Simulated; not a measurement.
Space group P4_2/nmc:1 (No. 137). a = 3.486 Å, b = 3.486 Å, c = 10.843 Å, α = 90.00°, β = 90.00°, γ = 90.00°
```tsv
atom	site	symmetry	x	y	z
Ge	2b	-4m2	0.0000	0.0000	0.5000
S	4d	2mm.	0.0000	0.5000	0.8687
```

Equation of state of this GeS₂ structure (not necessarily the ground state), with shape and atoms relaxed at each volume where symmetry leaves them free. The calculation used an electronic-structure code, DFT PBE+D3(BJ), scalar-relativistic, plane waves, PAW.

Plane waves to 420 eV, a k mesh through Γ of 8×8×4 on the computed 6-atom cell and Gaussian smearing (0.02 eV); no spin polarisation.

| V (Å³/atom) | E − E(largest V) (meV/atom) | P (GPa) | gap on mesh (eV) |
| --- | --- | --- | --- |
| 19.324 | 25.97 | 5.48 | 1.22 |
| 19.983 | 7.61 | 3.55 | 1.17 |
| 20.642 | -3.69 | 2.03 | 1.12 |
| 21.300 | -9.50 | 0.88 | 1.08 |
| 21.959 | -11.19 | 0.01 | 1.05 |
| 22.618 | -9.87 | -0.58 | 1.04 |
| 23.277 | -6.47 | -0.98 | 1.04 |
| 24.155 | 0.00 | -1.31 | 1.04 |

Question: Fit a third-order Birch–Murnaghan equation to E(V).

Answer: V0 = 21.97 Å³/atom, B0 = 24 GPa, B0' = 10.0. B0' is unusual or poorly fixed by this range.

This form isn't the usual stable structure of the compound.

Wall times with 6 atoms in the input, where recorded: PBE+D3(BJ) cell relaxation, 17 s on 4 threads of Arm Neoverse V2; PBE+D3(BJ) fixed-volume relaxation (7 runs), 28 to 45 s each on one thread of Intel Xeon Platinum 8488C (Sapphire Rapids). This isn't a like-for-like benchmark. The hosts were shared, so the times are rough. The program was a development build.
